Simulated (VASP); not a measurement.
# Li₂Se: molecular dynamics at constant energy

Li₂Se, Fm-3m (no. 225), 12 atoms in the cell. PBE, molecular dynamics; PAW potentials Se, Li (PBE set).

Ensemble: NVE; Starting temperature (K): 1600.

## Input

INCAR:
```
SYSTEM = Li2Se
GGA = PE
PREC = Normal
ENCUT = 210
EDIFF = 1E-6
NELMIN = 4
NELM = 60
ALGO = Normal
LREAL = Auto
LASPH = .TRUE.
ISMEAR = 0
SIGMA = 0.05
ISYM = 0
LWAVE = .FALSE.
LCHARG = .FALSE.
IBRION = 0
NSW = 60
POTIM = 1.0
TEBEG = 1600
ISIF = 2
RANDOM_SEED = 64565 0 0
MDALGO = 1
ANDERSEN_PROB = 0.0
KPAR = 2
```

KPOINTS:
```
k-points
0
Monkhorst-Pack
  2 2 2
```

POSCAR:
```
Li2Se
1.0
    6.0050000000      0.0000000000      0.0000000000
    0.0000000000      6.0050000000      0.0000000000
    0.0000000000      0.0000000000      6.0050000000
Se Li
4 8
Direct
    0.0000000000      0.0000000000      0.0000000000
    0.0000000000      0.5000000000      0.5000000000
    0.5000000000      0.0000000000      0.5000000000
    0.5000000000      0.5000000000      0.0000000000
    0.2500000000      0.2500000000      0.7500000000
    0.2500000000      0.7500000000      0.7500000000
    0.2500000000      0.7500000000      0.2500000000
    0.2500000000      0.2500000000      0.2500000000
    0.7500000000      0.2500000000      0.2500000000
    0.7500000000      0.7500000000      0.2500000000
    0.7500000000      0.7500000000      0.7500000000
    0.7500000000      0.2500000000      0.7500000000
```

Commands:
```
cat potpaw_PBE.64/Se/POTCAR potpaw_PBE.64/Li/POTCAR > POTCAR
mpirun -np 2 vasp_std > vasp.out
```

## Result

- Rise of the mean potential energy above the start (meV/atom): 95.8
- Mean temperature (K): 792
- Electronic steps per ionic step after the first: 4.1

Course of the run:

| Time (fs) | Temperature (K) | Potential energy less the first (meV/atom) |
|---|---|---|
| 1 | 1600 | 0.0 |
| 6 | 1509 | 10.8 |
| 10 | 1323 | 32.9 |
| 15 | 1012 | 69.7 |
| 19 | 764 | 99.1 |
| 24 | 529 | 127.0 |
| 28 | 427 | 139.1 |
| 33 | 403 | 141.9 |
| 37 | 447 | 136.6 |
| 42 | 549 | 124.6 |
| 46 | 633 | 114.6 |
| 51 | 702 | 106.4 |
| 55 | 719 | 104.4 |
| 60 | 720 | 104.3 |

The mean temperature lies below the starting 1600 K, since the atoms start on their sites and part of their kinetic energy turns into potential energy.

REPORT:
```
MDALGO =   1
         ANDERSEN_PROB =  0.00000000
               SCALING =       0
                 CNEXP =     9.000   14.000
           RANDOM_SEED =             64565                0                0

   original number of atomic DOF:         33
   number of independent constraints:      0
   number of active DOF:                  33

========================================
         MD step No.       1
========================================

  Atomic velocities initialized by STEP_tb

  >Energies
                    E_tot             E_pot             E_kin               EPS                ES
   e_b>   -0.42103296E+02   -0.44378286E+02    0.22749898E+01    0.00000000E+00    0.00000000E+00

  >Temperature
               T_sim     T_inst
   tmprt>   1600.000   1600.000

  >Thermostat, num. of collisions:                0

           RANDOM_SEED =             64565              144                0

[... steps left out ...]

========================================
         MD step No.      60
========================================

  >Energies
                    E_tot             E_pot             E_kin               EPS                ES
   e_b>   -0.42102555E+02   -0.43126432E+02    0.10238769E+01    0.00000000E+00    0.00000000E+00

  >Temperature
               T_sim     T_inst
   tmprt>   1600.000    720.092

  >Thermostat, num. of collisions:                0

           RANDOM_SEED =             64565             4392                0
```

OSZICAR:
```
N       E                     dE             d eps       ncg     rms          rms(c)
DAV:   1     0.671923381073E+02    0.67192E+02   -0.66850E+03   184   0.530E+02
DAV:   2    -0.374180821431E+02   -0.10461E+03   -0.10000E+03   252   0.120E+02
DAV:   3    -0.449600253995E+02   -0.75419E+01   -0.75135E+01   240   0.364E+01
DAV:   4    -0.450545106520E+02   -0.94485E-01   -0.94457E-01   240   0.472E+00
DAV:   5    -0.450559252014E+02   -0.14145E-02   -0.14144E-02   240   0.562E-01    0.558E+00
DAV:   6    -0.443987778701E+02    0.65715E+00   -0.12759E+00   240   0.385E+00    0.362E+00
DAV:   7    -0.443491670380E+02    0.49611E-01   -0.51685E-01   219   0.261E+00    0.143E+00
DAV:   8    -0.443750015562E+02   -0.25835E-01   -0.27212E-02   240   0.814E-01    0.278E-01
DAV:   9    -0.443768815661E+02   -0.18800E-02   -0.10197E-03   219   0.153E-01    0.113E-01
DAV:  10    -0.443782640984E+02   -0.13825E-02   -0.17151E-03   226   0.194E-01    0.406E-02
DAV:  11    -0.443782895320E+02   -0.25434E-04   -0.13116E-04   212   0.411E-02    0.287E-02
DAV:  12    -0.443782853214E+02    0.42106E-05   -0.42933E-05   240   0.238E-02    0.177E-03
[... left out ...]
     58 T=   719. E= -.42102654E+02 F= -.43124964E+02 E0= -.43124964E+02  EK= 0.10223E+01 SP= 0.00E+00 SK= 0.00E+00
     59 T=   719. E= -.42102603E+02 F= -.43125058E+02 E0= -.43125058E+02  EK= 0.10225E+01 SP= 0.00E+00 SK= 0.00E+00
[... last step whole ...]
       N       E                     dE             d eps       ncg     rms          rms(c)
DAV:   1    -0.431264311169E+02   -0.13731E-02   -0.12615E-06   184   0.432E-01    0.221E-03
DAV:   2    -0.431264322792E+02   -0.11623E-05   -0.10429E-05   198   0.168E-02    0.128E-03
DAV:   3    -0.431264322498E+02    0.29388E-07   -0.83736E-08   176   0.173E-03    0.990E-04
DAV:   4    -0.431264322117E+02    0.38112E-07   -0.16964E-07   113   0.231E-03
     60 T=   720. E= -.42102555E+02 F= -.43126432E+02 E0= -.43126432E+02  EK= 0.10239E+01 SP= 0.00E+00 SK= 0.00E+00
```

Limits: 60 fs of 12 atoms are too short for converged averages.

VASP 6.6.1 took 143 s on 2 cores (Intel Xeon Platinum 8375C @ 2.90GHz (Ice Lake)), a shared host.
